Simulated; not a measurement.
Al$_{3}$GaN$_{4}$: a faulty run and its cure

Someone meant to compute Al$_{3}$GaN$_{4}$ with PBE, plane waves and PAW and wrote this input.

```yaml
crystal:
  lattice:
    - [5.0376935905, 0.0, 0.0]
    - [0.0, 3.12543778, 0.0]
    - [-0.0033559659, 0.0, 5.4111720837]
  atoms:
    - { symbol: Al, position: [0.50009873, 0.5, 0.16728039] }
    - { symbol: Al, position: [0.00076357, 0.5, 0.83496431] }
    - { symbol: Al, position: [0.11013543, 0.0, 0.66629554] }
    - { symbol: Ga, position: [0.49971489, 0.0, 0.66616374] }
    - { symbol: "N", position: [0.00088655, 0.0, 0.3315828] }
    - { symbol: "N", position: [0.12258652, 0.5, 0.16717386] }
    - { symbol: "N", position: [0.62590355, 0.5, 0.84127752] }
    - { symbol: "N", position: [0.62350976, 0.0, 0.32526284] }
basis:
  ecutwfc: 420
kpoints:
  mp_grid: { grid: [6, 8, 4] }
hamiltonian:
  xc: pbe
scf:
  occupations: { method: gaussian, width: 0.1 }
  max_iter: 61
output:
  forces: true
  stress: true
  eigenvalues: true
```

Command:

```bash
dft run input.yaml --threads 2 --pin off --max-ram 5120MiB --backend cpu --events-out ev --progress --plain --runs-dir out
```

The program printed (HF is the Harris–Foulkes energy, dr2 the density residual in eV):

```text
Pseudopotential: Al, paw, valence charge 3, recommended cutoff 420 eV (normal)
Pseudopotential: Ga, paw, valence charge 13, recommended cutoff 420 eV (normal)
Pseudopotential: N, paw, valence charge 5, recommended cutoff 420 eV (normal)
Crystal: 8 atoms, lattice volume = 85.199 Å³
Basis set: ecut = 420 eV, 1681 PW (Γ), exchange–correlation on 72×48×80 points (8 copies of the dense FFT grid, shifted against one another)
Bands: 29, of which v1, the nominal top of the filled ones, is band 21 counted from 1 (20 counted from 0)
Symmetry: 2 space group operations
Space group: Pm (ITA 6), of the structure as read, at distance tolerance 4.4e-5 Å
k-points: 70 of 192 (time reversal used)
Initial density: superposition of atomic densities, corrected by the library's trained network
SCF iter   1: HF=-6921.169387 eV  Δρ=8.42e-3  dr2=5.94e-2
SCF iter   2: HF=-6921.162599 eV  Δρ=4.18e-3  dr2=1.82e-2
SCF iter   3: HF=-6921.159794 eV  Δρ=1.15e-3  dr2=1.43e-3
SCF iter   4: HF=-6921.159324 eV  Δρ=5.91e-4  dr2=3.38e-4
SCF iter   5: HF=-6921.159251 eV  Δρ=1.85e-4  dr2=5.61e-5
SCF iter   6: HF=-6921.159032 eV  Δρ=6.46e-5  dr2=8.05e-6
SCF iter   7: HF=-6921.159031 eV  Δρ=1.76e-5  dr2=6.12e-7
SCF iter   8: F=-6921.159031 eV  HF=-6921.159031 eV  Δρ=4.79e-6  dr2=4.50e-8
SCF 1 converged in 8 iterations: F = -6921.159031 eV  dr2 = 4.50e-8
SCF converged after 8 iterations
Free energy (F): -6921.159031 eV
E sigma→0 (E₀):  -6921.155605 eV
Entropy (-TS):   -0.006852 eV (-0.856 meV/atom)
Fermi energy:    9.685719 eV
--- Forces (eV/Å), atoms counted from 1 ---
  atom   1  Al     0.78673014     0.00000000     0.22117672
  atom   2  Al    -7.49142197     0.00000000    12.05392233
  atom   3  Al    -0.94510281    -0.00000000   -11.76013491
  atom   4  Ga     7.77620854     0.00000000    -0.26697761
  atom   5  N     -0.61943935    -0.00000000    -2.63133840
  atom   6  N     -0.93785593     0.00000000     1.50916001
  atom   7  N      0.28528385     0.00000000     0.51634211
  atom   8  N      1.14544208     0.00000000     0.35780266
--- Stress (GPa, compression-positive) ---
       46.543434      -0.000000      -8.275056
       -0.000000      56.679589       0.000000
       -8.275009       0.000000      28.348999
  P = ⅓ Tr σ = 43.8573 GPa (438.573 kbar)
```

Question: The run finished without an error. What is wrong all the same?

Answer: The fault is two atoms' positions swapped. Two unlike atoms sit on each other's sites. The cure is the atoms on their own sites.

The change to the input (which also takes the smearing and iteration limit of the reference run):

```diff
 crystal:
   atoms:
-    - { symbol: Al, position: [0.11013543, 0.0, 0.66629554] }
+    - { symbol: Al, position: [0.00088655, 0.0, 0.3315828] }
-    - { symbol: "N", position: [0.00088655, 0.0, 0.3315828] }
+    - { symbol: "N", position: [0.11013543, 0.0, 0.66629554] }
 scf:
-  occupations: { method: gaussian, width: 0.1 }
-  max_iter: 61
+  occupations: { method: gaussian, width: 0.02 }
```

With the mended input the run converges and gives a pressure of 5.01 GPa, a gap on the mesh of 3.58 eV. The faulty run's energy lay 2.43 eV per atom higher.

The mended run took 14 s on 2 threads of Intel(R) Xeon(R) Processor @ 2.70GHz, with other jobs on the host, peak memory 0.45 GiB.